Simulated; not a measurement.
PbO (Litharge) under changes of volume

One of the cells (19.940 Å³/atom); the others are scaled copies at fixed shape and fractional positions:

```xyz
4
Lattice="3.9900 0.0000 0.0000 0.0000 3.9900 0.0000 0.0000 0.0000 5.0100" Properties=species:S:1:pos:R:3 pbc="T T T"
Pb    1.9950    0.0000    3.8076
Pb    0.0000    1.9950    1.2024
O     1.9950    1.9950    0.0000
O     0.0000    0.0000    0.0000
```

* Program: an electronic-structure code
* Functional: r2SCAN
* Potentials or basis: all-electron LAPW, scalar-relativistic
* Cutoff: 294 eV (chosen from the basis error)
* Basis error allowed: 0.002 eV/atom
* k mesh: 7 × 7 × 6
* Occupations: fermi-dirac, width 0.05 eV
* Spin: no spin polarisation

```csv
volume (Å³/atom),energy over the lowest point (meV/atom),pressure (GPa),gap on the mesh (eV),largest force (eV/Å)
18.744,18.91,5.7,1.60,0.479
19.142,7.50,3.5,1.64,0.163
19.541,1.38,1.5,1.68,0.129
19.940,0.00,-0.3,1.71,0.400
20.339,2.85,-1.9,1.74,0.650
20.738,?,?,?,?
21.136,19.55,-4.7,1.79,1.098
```

What does the run at 20.738 Å³/atom give?

Energy over the lowest point 9.51 meV/atom; pressure -3.4 GPa; gap on the mesh 1.77 eV; largest force 0.882 eV/Å.

Worked out: A Birch-Murnaghan fit of order 3 (a polynomial in V^(-2/3)) to the other rows has its minimum at 19.86 Å³/atom with B0 = V·E''(V) = 87 GPa and B' = 4.5 at fixed shape and positions, which overstates the stiffness. It gives 9.52 meV/atom at 20.738 Å³/atom, against the run's 9.51, and -dE/dV = -3.4 GPa, against -3.4. A straight line through the other rows of the gap, of slope 1.58 eV per unit of ln V, gives 1.77 eV, against the run's 1.77.

Energies are extrapolated to zero smearing.

Caveats: spin-orbit coupling is left out, which as a rule narrows the gap of such compounds by several tenths of an eV; an odd mesh through Γ misses points on the zone boundary, where band edges often lie; forces of over 1 eV/Å show positions far from the minimum, so gaps and moduli don't describe the material at rest (some runs).

The runs don't all hold the same shells in valence.

Run times: 7 timed runs behind this (r2SCAN single point; inputs of 4 atoms) took 35 to 40 s of wall time each (median 37 s), on 2 threads of Arm Neoverse V2. Launch command: `dft run input.yaml --threads 2 --pin off --max-ram 8192MiB --backend cpu --events-out ev --progress --plain --runs-dir out`. The hosts were shared, so the times are rough. The program was a development build.
